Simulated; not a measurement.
# How far is PAW off for HfPt?

```xyz
2
Lattice="3.3592 0.0000 0.0000 0.0000 3.3592 0.0000 0.0000 0.0000 3.2300" Properties=species:S:1:pos:R:3 pbc="T T T"
Hf    0.0000    0.0000    0.0000
Pt    1.6796    1.6796    1.6150
```

Atom numbers follow the list: Hf1, Pt2.

The conventional cell has a = 3.359 Å, b = 3.359 Å, c = 3.230 Å, α = 90.00°, β = 90.00°, γ = 90.00°. Hf (atom 1) is surrounded by 8 Pt at 2.87 Å and 2 Hf at 3.23 Å. Around Pt (atom 2) lie 8 Hf at 2.87 Å and 2 Pt at 3.23 Å.

The geometry is COD entry 1522741, unchecked; take it as a test cell. The listed cell was then made from it by scaling, straining or moving an atom.

Spin–orbit coupling is left out, though it moves levels of the heavy atoms by tenths of an eV or more.

Methods: DFT, PBE, PAW with the program's default frozen-core files, scalar-relativistic; DFT, PBE, all-electron LAPW, scalar-relativistic.

For PAW: a Γ-centred 11×11×11 k mesh, Fermi–Dirac smearing of 0.03 eV, cutoff 420 eV, no spin polarisation. LAPW targets a basis error of 1 meV/atom. The runs share mesh, smearing and spin set-up. Plane-wave (PAW) pressures include the program's estimate of the Pulay term.

Stress and pressure are positive in compression.

The change that made this cell: x and y strained by +4 %, z held.

PAW results:

```
       quantity   PAW
 pressure (GPa)  3.17
stress xx (GPa)  2.76
stress zz (GPa)  3.98
```

(1) What does full-potential LAPW give for the same quantities?

Results:

(1) 
| quantity | LAPW |
| --- | --- |
| pressure (GPa) | 3.18 |
| stress xx (GPa) | 2.78 |
| stress zz (GPa) | 3.99 |

Time and hardware: of two timed runs behind this (inputs of 2 atoms), the shorter needed 8.7 s of wall time and the longer 70 s, on one thread (processor not recorded). The program was a development build.
